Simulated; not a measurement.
All numbers below come from DFT PBE, scalar-relativistic, plane waves, PAW, and for the lanthanide a 4f-in-core norm-conserving potential. Cutoff 660 eV, Γ-centred meshes of about 0.25 Å⁻¹ or finer for metals and 0.3 Å⁻¹ for insulators (2π included), Gaussian smearing. No spin polarisation. Cell and atoms relax within the symmetry of the start, first on a coarse mesh.

One candidate of a structure search for NdSb was built on the sites of a database cell of CrB (Cmcm), with a guessed size:

```yaml
crystal:
  lattice:
    - [2.09804, -5.63516, 0.00000]
    - [2.09804, 5.63516, 0.00000]
    - [0.00000, 0.00000, 4.19399]
  atoms:
    - { symbol: Nd, position: [0.85462, 0.14538, 0.75000] }
    - { symbol: Nd, position: [0.14538, 0.85462, 0.25000] }
    - { symbol: Sb, position: [0.56494, 0.43506, 0.75000] }
    - { symbol: Sb, position: [0.43506, 0.56494, 0.25000] }
```

Question: What does it relax into?

Answer: It goes from Cmcm at 24.8 Å³/atom to Cmcm at 30.9 Å³/atom. Conventional cell: a = 4.261 Å, b = 12.033 Å, c = 4.818 Å. Nd is surrounded by 5 Sb at 3.16–3.22 Å and 2 Sb at 3.57 Å; around Sb lie 5 Nd at 3.16–3.22 Å, 2 Nd at 3.57 Å and 2 Sb at 3.63 Å.

```cif
data_structure
_symmetry_space_group_name_H-M 'P 1'
_symmetry_Int_Tables_number 1
_cell_length_a 6.3824
_cell_length_b 6.3824
_cell_length_c 4.8182
_cell_angle_alpha 90.000
_cell_angle_beta 90.000
_cell_angle_gamma 140.995
_cell_volume 123.53
loop_
_atom_site_label
_atom_site_type_symbol
_atom_site_fract_x
_atom_site_fract_y
_atom_site_fract_z
_atom_site_occupancy
Nd1 Nd 0.87531 0.12469 0.75000 1
Nd2 Nd 0.12469 0.87531 0.25000 1
Sb1 Sb 0.61305 0.38695 0.75000 1
Sb2 Sb 0.38695 0.61305 0.25000 1
```

Question: Compare it with the best structure found for NdSb at this level.

Answer: It lies 142 meV/atom above the lowest cell, into which a cell as deposited in COD also relaxes. That cell is of the rock salt type. Space group Fm-3m (No. 225), cubic, a = 6.385 Å. Nd has 6 Sb at 3.19 Å; around Sb lie 6 Nd at 3.19 Å. Counting Sb atoms around Nd (those within 1.25 times the shortest such distance or 1.15 times the sum of covalent radii, 1.27 where that leaves under three; a plus sign parts nearer from farther groups), the guess's end has Nd 5+2 and the lowest cell has Nd 6. The lowest cell has 32.5 Å³/atom and no gap on its mesh; the guess's end has none either.

These runs have no spin–orbit coupling, which can matter for Sb. The guess's end is held by its symmetry and can be a saddle point. Forms with larger cells weren't tried and may lie lower. Some types were kept out of the candidates beforehand, so the set may lack a known form.

The lanthanide is trivalent by construction, without f bands, f moments or other valences.

Cost: 4 of the runs behind this (PBE cell relaxation; inputs of 2 to 4 atoms) took 25 s to 3 min of wall time each, on one thread of Intel Xeon Platinum 8375C (Ice Lake). Launch command: `dft run input.yaml --threads 1 --pin off --max-ram 2816MiB --backend cpu --events-out ev --progress --plain --runs-dir out`. The hosts were shared, and the program was a development build.
